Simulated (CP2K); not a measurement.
The system is InTe.

```
Te In
1.0
     4.35578    0.00000    0.00000
     2.17789    3.77221    0.00000
     2.17789    1.25740    3.55648
Te In
1 1
Direct
  0.50000 0.50000 0.50000
  0.00000 0.00000 0.00000
```

Base run:

- Program: CP2K 2026.2
- Functional: PW91
- Potentials or basis: POTENTIAL_UZH Te GTH-PBE-q6, In GTH-PBE-q13; TZVP-MOLOPT-PBE-GTH basis
- Density cutoff: 9184 eV
- k mesh: 8 × 8 × 8
- Occupations: fermi-dirac, width 0.05 eV
- Spin: no spin polarisation

Its results: band gap on the k mesh none (metal or under the smearing width); pressure 3.5 GPa.

After a change of settings the same cell gave: band gap on the k mesh none (metal or under the smearing width); pressure 7.4 GPa. Which change was it?
A. functional from PW91 to MS2
B. functional from PW91 to LDA
C. functional from PW91 to BLYP
D. functional from PW91 to PBEsol

C.

BLYP binds less tightly than PW91, so the same cell stands under more pressure.

Caveats: the potentials were made for another functional, which shifts forces and pressure; the basis of atomic orbitals isn't converged, which shifts pressures, moduli and gaps.

Runs at the PBE level aren't shown here.

Timing: 6 timed runs behind this (inputs of 2 atoms) took 37 to 98 s of wall time each (median 43 s), on one thread of Arm Neoverse V2. Launch command: `OMP_NUM_THREADS=1 cp2k.psmp -i inte_charges.inp -o inte_charges.out`. The hosts were shared with other jobs.
